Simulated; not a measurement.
**V2Bi4O11, one structure, two calculations**

Cell: a Materials Project structure (computed, not necessarily an observed phase), taken as it stands.

```yaml
crystal:
  lattice:
    - [5.57609, 0.00000, 0.00000]
    - [0.13941, 5.65196, 0.00000]
    - [0.12187, 2.81095, 7.55570]
  atoms:
    - { symbol: V, position: [0.47273, 0.51572, 0.98687] }
    - { symbol: V, position: [0.03570, 0.94603, 0.98339] }
    - { symbol: Bi, position: [0.99617, 0.61886, 0.63783] }
    - { symbol: Bi, position: [0.00523, 0.26839, 0.33532] }
    - { symbol: Bi, position: [0.51923, 0.17425, 0.66076] }
    - { symbol: Bi, position: [0.52141, 0.84697, 0.31097] }
    - { symbol: O, position: [0.74989, 0.47278, 0.47590] }
    - { symbol: O, position: [0.23687, 0.94947, 0.48970] }
    - { symbol: O, position: [0.74911, 0.96279, 0.49370] }
    - { symbol: O, position: [0.23808, 0.45332, 0.48490] }
    - { symbol: O, position: [0.65621, 0.74062, 0.99110] }
    - { symbol: O, position: [0.17053, 0.64405, 0.98396] }
    - { symbol: O, position: [0.91140, 0.94027, 0.18178] }
    - { symbol: O, position: [0.28649, 0.10186, 0.97901] }
    - { symbol: O, position: [0.53921, 0.48923, 0.78356] }
    - { symbol: O, position: [0.51907, 0.28411, 0.19124] }
    - { symbol: O, position: [0.91009, 0.12768, 0.78481] }
```

Sites (sets of like atoms) are named by element and the number of their first atom in this list.

First run. All values are calculated (DFT, PBE, plane waves and PAW, scalar-relativistic, 420 eV cutoff, Γ-centred 4×4×3 k-points, Fermi–Dirac smearing 0.02 eV), not measured.

```tsv
site	atom	V_zz (10²¹ V/m²)	η
V1	1	-6.08	0.18
V2	2	-4.54	0.78
Bi3	3	-24.8	0.22
Bi4	4	-28.3	0.34
Bi5	5	-20.6	0.87
Bi6	6	-21.8	0.76
O8	8	-3.87	0.43
O11	11	-2.22	0.49
O12	12	3.56	0.18
O13	13	2.33	0.86
O14	14	1.41	0.32
O15	15	-3.03	0.85
O16	16	-3.44	0.63
O17	17	-2.44	1.00
```

Second run. The same atoms and settings, except that the functional is r2SCAN and the cutoff is 500 eV.

(1) Given the first result, estimate the second.

## Answers

(1) 

```csv
site,atom,V_zz,η,change of V_zz
V1,1,-6.14,0.12,-0.06
V2,2,-4.58,0.77,-0.04
Bi3,3,-27.6,0.18,-2.78
Bi4,4,-31.2,0.28,-2.97
Bi5,5,-23.8,0.78,-3.17
Bi6,6,-25.0,0.68,-3.29
O8,8,-4.04,0.46,-0.17
O11,11,-2.55,0.21,-0.33
O12,12,3.80,0.15,+0.24
O13,13,2.57,0.83,+0.24
O14,14,-1.29,0.97,–
O15,15,-3.22,0.89,-0.19
O16,16,-3.62,0.68,-0.18
O17,17,2.69,0.95,–
```

The largest change of V_zz along a kept axis is on Bi6, from -21.8 to -25.0. In per cent, |V_zz| changes by +1 on V, +11 to +15 on Bi, +4 to +15 on O (all sites that start above 0.5, bar those whose gradient vanishes or changes sign or whose main axis turns by over 40°). Where |V_zz| stays above 0.1 and the axes keep their order, η moves most on O11, from 0.49 to 0.21. On O17, O14 the largest principal value lies along another axis in the second run, so the two V_zz can't be compared directly. The table leaves out 3 of the 17 sites, with |V_zz| up to 4.02; their tensors move by 0.20 at most along any direction. The statements above cover all sites.

Spin–orbit coupling is left out, which by the program's warning shifts gradients at and beside heavy atoms such as Bi by some per cent, and by up to a factor of two.
For the second run: The largest force is 0.6 eV/Å, so the atoms aren't at the calculated equilibrium and relaxing them would move these values.

Time and hardware: of two timed runs behind this (inputs of 17 atoms), the shorter needed 80 s of wall time and the longer 2.9 min, on one thread of AMD EPYC 7R43 (Zen 3). Launch command: `dft run input.yaml --threads 1 --pin off --max-ram 2560MiB --backend cpu --events-out ev --progress --plain --runs-dir out`. The hosts were shared with other jobs. The program was a development build.
